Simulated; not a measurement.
# H: do energies and stresses tell the same story?

Level of theory: DFT PBE, scalar-relativistic, plane waves, PAW.

Cutoff 420 eV; k points 9×9×6 on the computed 4-atom cell (Γ-centred); Gaussian smearing, width 0.02 eV; no spin polarisation.

Relaxed cell: P6_3/mmc, a = 3.871 Å, b = 3.871 Å, c = 5.077 Å, α = 90.00°, β = 90.00°, γ = 120.00°, 4 atoms in the primitive cell. Whether it is the stable form of this composition wasn't checked.

Energies at zero smearing and pressures from the stress tensor, at volumes with shape and atoms relaxed:
```csv
V (Å³/atom),E − E(first) (meV/atom),P (GPa)
14.495,0.00,0.120
14.989,-0.31,0.087
15.483,-0.52,0.059
15.977,-0.67,0.036
16.471,-0.74,0.017
16.965,-0.77,-0.009
17.459,-0.76,-0.022
18.118,-0.67,-0.036
```

Question: Check P = −dE/dV between neighbouring volumes, and get the bulk modulus from the pressures alone.

Answer: With 1 eV/Å³ = 160.2 GPa:
```tsv
middle V (Å³/atom)	−ΔE/ΔV (GPa)	mean P (GPa)
14.742	0.100	0.103
15.236	0.069	0.073
15.730	0.049	0.047
16.224	0.024	0.027
16.718	0.010	0.004
17.212	-0.006	-0.015
17.789	-0.020	-0.029
```

The two differ by 0.009 GPa at most. The mean of two end pressures misses the average over a step by about ΔV² P″/12, up to 0.002 GPa here; with that taken off 0.011 GPa remains, from the finite cutoff, the mesh or the relaxation's tolerance. Around V = 16.965 Å³/atom, the two neighbours give B = −V ΔP/ΔV = 16.965 × 0.039 / 0.988 = 0.7 GPa, against B0 = 0.5 GPa from the Birch–Murnaghan fit of the energies.

The cell holds molecules, and where no dispersion correction was added their binding is poorly described.

Cost: 9 runs of about 1.2 core-minutes in all, on Arm Neoverse V1 (shared hosts).